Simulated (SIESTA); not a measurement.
# HgS under changes of volume

One of the cells (25.047 Å³/atom); the others are scaled copies at fixed shape and fractional positions:

```
Hg S
1.0
     0.00000    2.92585    2.92585
     2.92585    0.00000    2.92585
     2.92585    2.92585    0.00000
Hg S
1 1
Direct
  0.00000 0.00000 0.00000
  0.75000 0.75000 0.75000
```

Measurements of this composition are mostly on another form, of space group No. 152.

* Program: SIESTA 5.4.2
* Functional: PBE
* Potentials or basis: PseudoDojo 0.4 standard (PBE files)
* Basis: TZDP (energy shift 0.01 Ry)
* Grid cutoff: 800 Ry
* Energy shift: 0.01 Ry
* k mesh: 8 × 8 × 8
* Occupations: fermi-dirac, width 0.05 eV
* Spin: no spin polarisation

```tsv
volume (Å³/atom)	energy over the lowest point (meV/atom)	pressure (GPa)	gap on the mesh (eV)
23.544	14.74	4.6	0.33
24.045	?	?	?
24.546	0.00	0.4	0.35
25.047	1.56	-1.3	0.37
25.548	8.21	-2.9	0.38
26.049	19.28	-4.1	0.39
26.550	34.11	-5.4	0.40
```

Task: What does the run at 24.045 Å³/atom give?

Result: Energy over the lowest point 4.06 meV/atom; pressure 2.3 GPa; gap on the mesh 0.34 eV.

Worked out: A Birch-Murnaghan fit of order 3 (a polynomial in V^(-2/3)) to the other rows has its minimum at 24.65 Å³/atom with B0 = V·E''(V) = 88 GPa and B' = 5.5. It gives 4.09 meV/atom at 24.045 Å³/atom, against the run's 4.06, and -dE/dV = 2.3 GPa, against 2.3. A straight line through the other rows of the gap, of slope 0.6 eV per unit of ln V (its deformation potential), gives 0.34 eV, against the run's 0.34.

Energies are extrapolated to zero smearing.

Caveats: semicore shells carry a single zeta, which can move pressures by several GPa and volumes by a few percent; the valence orbitals were made in a potential fitted to the semicore shell under them, which widens gaps by tenths of an eV or more; spin-orbit coupling is left out, which moves the levels of the heavy elements; the basis of atomic orbitals isn't converged, which shifts pressures, moduli and gaps.

A mesh can miss the band edges.

Run times: 7 timed runs behind this (PBE single point; inputs of 2 atoms) took 19 to 21 s of wall time each (median 20 s), on one thread of Intel Xeon 6975P-C (Granite Rapids). Launch command of the longest: `siesta HgS.fdf > HgS.out 2>&1`. The hosts were shared with other jobs.
